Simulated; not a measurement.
# Cd2SeS: equation of state with r2SCAN

Crystal: Cd2SeS.

```xyz
4
Lattice="4.2977 0.0000 0.0000 -2.1488 3.7219 0.0000 0.0000 0.0000 7.0079" Properties=species:S:1:pos:R:3 pbc="T T T"
Cd    0.0000    2.4813    0.0676
Cd    0.0000    0.0000    3.4354
Se    0.0000    2.4813    4.3851
S     0.0000    0.0000    0.8576
```

The cell comes from a database or a generator and needn't be the stable form of this composition.

* Program: an electronic-structure code
* Task: equation of state
* Functional: r2SCAN
* Potentials or basis: built-in PAW
* Cutoff: 500 eV
* Density cutoff: 2000 eV
* k mesh: 7 × 7 × 4
* Occupations: fermi-dirac, width 0.05 eV
* Spin: no spin polarisation

```yaml
Equilibrium_volume: 27.10 Å³/atom
Bulk_modulus_at_fixed_shape_and_positions: 56 GPa
Pressure_derivative_of_the_bulk_modulus: 4.5
```

Energy against volume, from the lowest point:
| volume (Å³/atom) | energy (meV/atom) |
| --- | --- |
| 26.342 | 3.59 |
| 26.902 | 0.00 |
| 27.463 | 0.59 |
| 28.023 | 4.94 |
| 28.584 | 12.62 |
| 29.144 | 23.28 |
| 29.705 | 36.60 |

All runs of the series together: 120 s on 2 threads of Arm Neoverse V1, with other jobs on the host.

Caveat: the cell was scaled at fixed shape and fractional positions, which overstates the stiffness of a crystal with free parameters, most of all of layers and chains; the PAW data sets were made with another functional, which shifts forces and pressure a little.
